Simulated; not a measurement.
Here is a calculation.

Contents of input.yaml:

```yaml
crystal:
  lattice:
    - [5.007146, 0.0, 0.0]
    - [0.0, 5.007146, 0.0]
    - [0.0, 0.0, 2.876101]
  atoms:
    - { symbol: Ta, position: [0.491162, 0.499733, -0.000506] }
    - { symbol: Ta, position: [0.007502, 0.004986, 0.502798] }
    - { symbol: O, position: [0.785587, 0.779304, -0.00678] }
    - { symbol: O, position: [0.219887, 0.221973, -0.01419] }
    - { symbol: O, position: [0.279685, 0.719928, 0.50776] }
    - { symbol: O, position: [0.712243, 0.279457, 0.487708] }
hamiltonian:
  xc: pbe
  pseudopotentials: { kind: paw }
kpoints:
  mp_grid: { grid: [6, 6, 9] }
scf:
  occupations: { method: fermi_dirac, width: 0.05 }
output:
  forces: true
  stress: true
  eigenvalues: true
  write_density: true
  write_potential: true
  elf: true
  volumetric_format: npy
```

Potentials or basis: built-in PAW.

Command:

```bash
$ dft run input.yaml --threads 2 --pin off --max-ram 5120MiB --backend cpu --events-out ev --progress --plain --runs-dir out
```

Question: Predict the band gap on the k mesh.

Answer: None (metal or under the smearing width).

Question: Estimate the largest force.

Answer: 1.766 eV/Å.

Stress tensor (GPa, compression positive):
```
-0.47  0.55  1.38
 0.55 -0.43 -0.29
 1.38 -0.29 -1.74
```

Caveat: the pressure holds a Pulay correction of +0.7 GPa for the finite cutoff. The run has no spin-orbit coupling, so splittings on Ta are missing.

The PBE single point behind this (6 atoms in its input) took 24 s (wall time) on 2 threads of Arm Neoverse V1, with a peak memory of 0.52 GiB. The host was shared with other jobs. The program was a development build.
